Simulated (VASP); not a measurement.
# Assorted systems: band structure

PBE, spin-orbit coupling, VASP 6.6.1. Cutoff, mesh and other numerical settings are chosen for each system.

| System | k mesh | Smallest gap over path and mesh (eV) |
|---|---|---|
| KTaO₃ | 7 × 7 × 7 | 2.009 |
| Ga | 22 × 22 × 22 | 0.000 |
| InSe | 4 × 4 × 1 | 1.591 |
| Sr | 12 × 12 × 12 | 0.000 |
| PbTe | 9 × 9 × 9 | 0.030 |
| KI | 7 × 7 × 7 | 3.646 |
| Pt | 19 × 19 × 19 | 0.000 |
| Al₂Pt | 13 × 13 × 13 | 0.000 |
| TiPt₃ | 11 × 11 × 11 | 0.000 |

Limits: noted for KTaO₃, InSe, PbTe, KI: PBE gaps are mostly well below measured ones; noted for InSe: the sheet's bonds weren't relaxed; path segments along the third axis mean nothing for it; noted for InSe: 5 points a segment give these numbers, but are too few to draw the bands.

## Input for Pt

INCAR:
```
SYSTEM = Pt
GGA = PE
LSORBIT = .True.
MAGMOM = 0 0 0
LORBIT = 11
ISMEAR = 2
SIGMA = 0.05
LWAVE = .False.
LCHARG = .False.
NBANDS = 58
PREC = Accurate
LASPH = .True.
LREAL = .False.
ALGO = Normal
EDIFF = 1E-7
NELM = 200
GGA_COMPAT = .False.
ENCUT = 460
LMAXMIX = 4
```

KPOINTS:
```
Automatic mesh
0
Gamma
  19 19 19
  0 0 0
```

KPOINTS_OPT:
```
path GHNGPH,PN
12
line-mode
reciprocal
 0.0000000000  0.0000000000  0.0000000000  G
 0.5000000000 -0.5000000000  0.5000000000  H

 0.5000000000 -0.5000000000  0.5000000000  H
 0.0000000000  0.0000000000  0.5000000000  N

 0.0000000000  0.0000000000  0.5000000000  N
 0.0000000000  0.0000000000  0.0000000000  G

 0.0000000000  0.0000000000  0.0000000000  G
 0.2500000000  0.2500000000  0.2500000000  P

 0.2500000000  0.2500000000  0.2500000000  P
 0.5000000000 -0.5000000000  0.5000000000  H

 0.2500000000  0.2500000000  0.2500000000  P
 0.0000000000  0.0000000000  0.5000000000  N
```

POSCAR:
```
Pt
1.0
   -1.5842200000      1.5842200000      1.5842200000
    1.5842200000     -1.5842200000      1.5842200000
    1.5842200000      1.5842200000     -1.5842200000
Pt
1
Direct
    0.0000000000      0.0000000000      0.0000000000
```

Commands:
```
cat potpaw_PBE.64/Pt/POTCAR > POTCAR
mpirun -np 1 vasp_ncl > vasp.out
```

Cost: 9 timed runs behind this (PBE band structure with spin-orbit coupling) needed 73 s to 37 min of wall time each (median 5.7 min), on 1 to 8 MPI ranks of various AMD EPYC and Intel Xeon processors. The hosts were shared with other jobs, which can slow a run.
